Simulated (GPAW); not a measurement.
Runs of GPAW 26.7.0 on TaRu. Symmetry: Pm-3m, No. 221, cubic system. The conventional cell has a = 3.187 Å, b = 3.187 Å, c = 3.187 Å, α = 90.00°, β = 90.00°, γ = 90.00°. Ta (site symmetry m-3m) has 8 Ru at 2.76 Å as nearest neighbours. Ru (site symmetry m-3m) is surrounded by 8 Ta at 2.76 Å. 

```csv
level,gap on the mesh (eV),pressure (GPa),relaxed volume (Å³/atom)
PBEsol+D4,none,0.0,(b)
PBEsol+D3(BJ)+ATM,none,0.0,15.20
PBEsol+D3(BJ),none,0.0,(a)
PBEsol+D3,none,0.0,15.18
PBEsol,none,0.0,15.51
```

Alike in all rows: task relaxation of cell and atoms; potentials or basis PAW data sets generated in the run's folder for this functional, pw; no spin polarisation; cell relaxed; k mesh 8 × 8 × 8; cutoff (eV) 600; smearing fermi-dirac 0.05 eV.

Estimate the missing entries.

(a) 15.11; (b) 15.37.

Caveats: the real-space grid changes only in steps as the cell moves; pairwise dispersion overbinds metals, which lowers pressure and volume (some runs).

A k mesh can miss the band edges, and the runs leave out spin-orbit coupling on Ru, Ta.

A gap of «none» marks a metal or a gap under the smearing width.

Timing: 5 timed runs behind this (inputs of 2 atoms) took 35 to 38 s of wall time each (median 37 s), on one thread of AMD EPYC 9R45 (Zen 5). Of these: PBEsol+D4 cell relaxation, 36 s; PBEsol+D3 cell relaxation, 38 s. Each time covers all that its run computed. The hosts were shared with other jobs, which can slow a run.
